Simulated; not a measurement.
A series in volume scale on InAs

Free energy against uniform scaling of the volume at fixed shape and fractions; periodic cell, basis, potentials, k mesh and filling as listed. The results are calculated, by an electronic-structure code.

The cell before it is scaled or strained (space group Fm-3m, No. 225):
```
InAs
1.0
      0.0000     2.8773     2.8773
      2.8773     0.0000     2.8773
      2.8773     2.8773     0.0000
In As
1 1
Direct
  0.50000 0.50000 0.50000
  0.00000 0.00000 0.00000
```

Settings of every row: functional r2SCAN; dispersion none; potentials PAW; wave cutoff 600 eV; density cutoff 2400 eV; k mesh 6x6x6; k shift 0x0x0; occupations gaussian; smearing width 0.1 eV; spin none; SCF threshold exponent -10.

Limits: coarse k mesh, up to 40 meV an atom off; the cell comes from a prototype or a list of computed structures and needn't be the stable phase.

| row | volume scale | V (Å³/atom) | energy above lowest point (meV/atom) |
| --- | --- | --- | --- |
| 1 | 0.9 | 21.439 | 26.8 |
| 2 | 0.925 | 22.034 | 9.4 |
| 3 | 0.95 | 22.63 | 1 |
| 4 | 0.975 | 23.225 | 0 |
| 5 | 1 | 23.821 | 5 |
| 6 | 1.025 | 24.416 | ? |
| 7 | 1.05 | 25.012 | 31.3 |
| 8 | 1.075 | 25.607 | 51.1 |
| 9 | 1.1 | 26.203 | 74.5 |

Question: what energy above lowest point should row 6 give?

Worked fit of energy above lowest point. Take u = (V_r/V)^(2/3) − 1 with V_r = 23.523 Å³ an atom, which is twice the finite (Eulerian) strain; such expansions in the strain, on which the Birch-Murnaghan equation of state is built, carry the rest volume and the bulk modulus. The shown rows have u = 0.0638, 0.04456, 0.02614, 0.00854, -0.00836, -0.04009, -0.05502, -0.0694. Least squares give energy above lowest point = 1.67 − 301.1 × u + 10824 × u² meV/atom; a straight line predicts inner rows, each left out in turn, worse (root mean square 16 against 0.25 meV/atom). The rows lie off it by 0.3, -0.3, -0.2, 0.1, 0.1, 0.2, 0.1, -0.2. Its lowest point lies at u = 0.0139, or V = 23.04 Å³ an atom, and the curvature there gives the bulk modulus at fixed shape and fractions, B = (4/9)(1 + u)² E″(u)/V = 68.8 GPa. The withheld row has u = -0.02453, so the fit gives 1.67 − 301.1 × (-0.02453) + 10824 × (-0.02453)² = 15.6 meV/atom.

The calculation gave 15.7 meV/atom. The fit lies 0.1 meV/atom (0.13 % of the column's range) below it, one unit of the last digit.

Timing: 9 timed runs behind this (inputs of 2 atoms) needed 2 to 2.6 s of wall time each (median 2.3 s), on one thread of AMD EPYC 7R32 (Zen 2). The hosts were shared, so the times are rough. The program was a development build.
